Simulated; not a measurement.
**Which of these structures of Eu lies lowest?**

All numbers below come from an electronic-structure code, DFT, r2SCAN, all-electron LAPW, scalar-relativistic.

Each cell is taken as listed (from a database or a relaxation; residual pressures are under 0.6 GPa and forces under 0.08 eV/Å), on meshes of about 0.2 Å⁻¹ spacing; energies are extrapolated to zero smearing, with no zero-point or thermal terms. Other structures, the observed one among them, may be missing from this set and lie lower. All runs are spin-polarised from parallel starts; other orders weren't tried.

Semilocal functionals without a Hubbard term describe localised f shells poorly; where the shell is localised, the real material differs.

Spin–orbit coupling is left out, though it moves levels of the heavy atoms by tenths of an eV or more.

Order the structures by energy per atom, lowest first, and give the differences.
A.
```
Eu
1.0
     1.99707   -3.47971    0.00000
     1.99707    3.47971    0.00000
     0.00000    0.00000    6.34073
Eu
2
Direct
  0.83687 0.16313 0.75000
  0.16313 0.83687 0.25000
```
(MP-relaxed cell mp-21462; 12×12×7 mesh on the primitive cell, smearing 0.05 eV, P = -0.3 GPa, final moment 8.18 μB/atom)
B.
```cif
data_structure
_symmetry_space_group_name_H-M 'Pm-3m'
_symmetry_Int_Tables_number 221
_cell_length_a 3.4930
_cell_length_b 3.4930
_cell_length_c 3.4930
_cell_angle_alpha 90.000
_cell_angle_beta 90.000
_cell_angle_gamma 90.000
_cell_volume 42.62
loop_
_atom_site_label
_atom_site_type_symbol
_atom_site_symmetry_multiplicity
_atom_site_Wyckoff_symbol
_atom_site_fract_x
_atom_site_fract_y
_atom_site_fract_z
_atom_site_occupancy
Eu1 Eu 1 a 0.00000 0.00000 0.00000 1
```
(sc type, relaxed by us; 11×11×11 mesh on the primitive cell, smearing 0.05 eV, P = -0.1 GPa, final moment 7.17 μB/atom)

A (0 meV/atom), B (421 meV/atom).

Of two timed runs behind this, the shorter needed 48 s of wall time and the longer 3.6 min, on one thread of Arm Neoverse V2 (where recorded). Launch command: `dft run input.yaml --threads 1 --pin off --max-ram 3072MiB --backend cpu --events-out ev --progress --plain --runs-dir out`. Some hosts were shared, and the program was a development build.
